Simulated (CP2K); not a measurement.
Crystal: Ba2N.

```
Ba N
1.0
     7.82857    0.00000    0.00000
     6.79181    3.89332    0.00000
     6.79181    1.80862    3.44773
Ba N
2 1
Direct
  0.73353 0.73353 0.73353
  0.26647 0.26647 0.26647
  0.00000 0.00000 0.00000
```

Base run:

```yaml
Program: CP2K 2026.2
Functional: PBEsol
Potentials_or_basis: POTENTIAL_UZH Ba GTH-PBE-q10, N GTH-PBE-q5; TZVP-MOLOPT-PBE-GTH basis
Density_cutoff: 6123 eV
k_mesh: 8 × 8 × 8
Occupations: gaussian, width 0.05 eV
Spin: no spin polarisation
```

Its results: band gap on the k mesh none (metal or under the smearing width); pressure -1.0 GPa; largest force 0.174 eV/Å.

Q: The run is repeated on the same cell with these changes: functional from PBEsol to RPBE; ngrids from 5 to 4. What comes out?

A: Band gap on the k mesh none (metal or under the smearing width); pressure 1.8 GPa; largest force 0.118 eV/Å.

Caveats: the potentials were made for another functional, which shifts forces and pressure; the basis of atomic orbitals isn't converged, which shifts pressures, moduli and gaps.

Cost: of two timed runs behind this (inputs of 3 atoms), the shorter took 9.4 min of wall time and the longer 13 min, on one thread of Intel Xeon Platinum 8259CL (Skylake/Cascade Lake). Among them: PBEsol single point, 9.4 min. The hosts were shared with other jobs, which can slow a run.
